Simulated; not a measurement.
**Two runs on TlF**

The cell comes from COD entry 1010462, which wasn't checked; take it as a given geometry. It is an old determination, and later ones may differ.

First run: DFT, PBEsol, PAW with the program's default frozen-core files, scalar-relativistic.

Command: `dft run input.yaml --threads 1 --pin off --max-ram 2048MiB --backend cpu --events-out ev --progress --plain --runs-dir out` The run took 28 s on 1 thread of Arm Neoverse V1, with other jobs on the host.

```yaml
crystal:
  lattice:
    - [0.0, 2.7475, 3.04]
    - [2.59, 0.0, 3.04]
    - [2.59, 2.7475, 0.0]
  atoms:
    - { symbol: Tl, position: [0.0, 0.0, 0.0] }
    - { symbol: F, position: [0.5, 0.5, 0.5] }
kpoints:
  mp_grid: { grid: [8, 8, 8] }
scf:
  occupations: { method: fermi_dirac, width: 0.02 }
hamiltonian:
  xc: pbesol
  pseudopotentials: { kind: paw }
output:
  forces: true
  stress: true
  efg: { contact_densities: true }
relax:
  f_tol: 0.005
  max_steps: 80
  cell: {}
```

Result: converged; relaxed volume 21.098 Å³/atom; 44 SCF iterations in all.

No spin–orbit coupling, which matters for the heavy atoms here.

The input is then changed:

```diff
@@ -8,7 +8,7 @@
     - { symbol: F, position: [0.5, 0.5, 0.5] }
 kpoints:
-  mp_grid: { grid: [8, 8, 8] }
+  mp_grid: { grid: [12, 12, 12] }
 scf:
-  occupations: { method: fermi_dirac, width: 0.02 }
+  occupations: { method: gaussian, width: 0.001 }
 hamiltonian:
   xc: pbesol
@@ -18,4 +18,8 @@
   stress: true
   efg: { contact_densities: true }
+  write_density: true
+  write_potential: true
+  elf: true
+  volumetric_format: npy
 relax:
   f_tol: 0.005
```

Q: Predict the outcome of the changed run.

A: It converged; energy at zero smearing 0.0 meV/atom from the first run; relaxed volume 21.098 Å³/atom; 45 SCF iterations in all.
